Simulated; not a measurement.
Runs of the program on AlGaAs2. It takes space group R3m (No. 160, trigonal). The conventional cell has a = 4.011 Å, b = 4.011 Å, c = 19.638 Å, α = 90.00°, β = 90.00°, γ = 120.00°. Around As (site symmetry 3m) lie 3 Al at 2.45 Å and 1 Ga at 2.46 Å. As (site symmetry 3m) is surrounded by 1 Al at 2.46 Å and 3 Ga at 2.46 Å. Around Ga (site symmetry 3m) lie 4 As at 2.46 Å. Al (site symmetry 3m) has 4 As at 2.45 to 2.46 Å as nearest neighbours. The cell comes from a database or a generator and needn't be the stable form of this composition.

```tsv
level	gap on the mesh (eV)	pressure (GPa)	relaxed volume (Å³/atom)
PBEsol+D3(BJ)	(c)	0.0	22.12
PBEsol+D3(BJ)-ATM	0.97	0.0	22.19
PBEsol	(b)	0.0	22.77
PBEsol+D4	0.93	0.0	(a)
```

Alike in all rows: task relaxation of cell and atoms; potentials or basis built-in PAW; no spin polarisation; cell relaxed; k mesh 8 × 8 × 8; cutoff (eV) 420; smearing fermi-dirac 0.05 eV.

Task: Estimate the missing entries.

Result: (a) 22.31; (b) 0.82; (c) 0.98.

Caveats: the plane-wave basis is chosen anew once the cell has moved, so the energies of steps on either side of that aren't comparable; the PAW data sets come from PBE, with cores solved anew for the run's functional, which leaves a small shift of forces and pressure.

A k mesh can miss the band edges, and the runs leave out spin-orbit coupling on As, Ga.

Timing: 4 timed runs behind this (inputs of 4 atoms) needed 14 to 20 s of wall time each, on 2 threads of Intel Xeon 6975P-C (Granite Rapids). Of these: PBEsol cell relaxation, 14 s; PBEsol+D3(BJ) cell relaxation, 18 s; PBEsol+D4 cell relaxation, 18 s. This isn't a like-for-like benchmark. The hosts were shared with other jobs. The program was a development build.
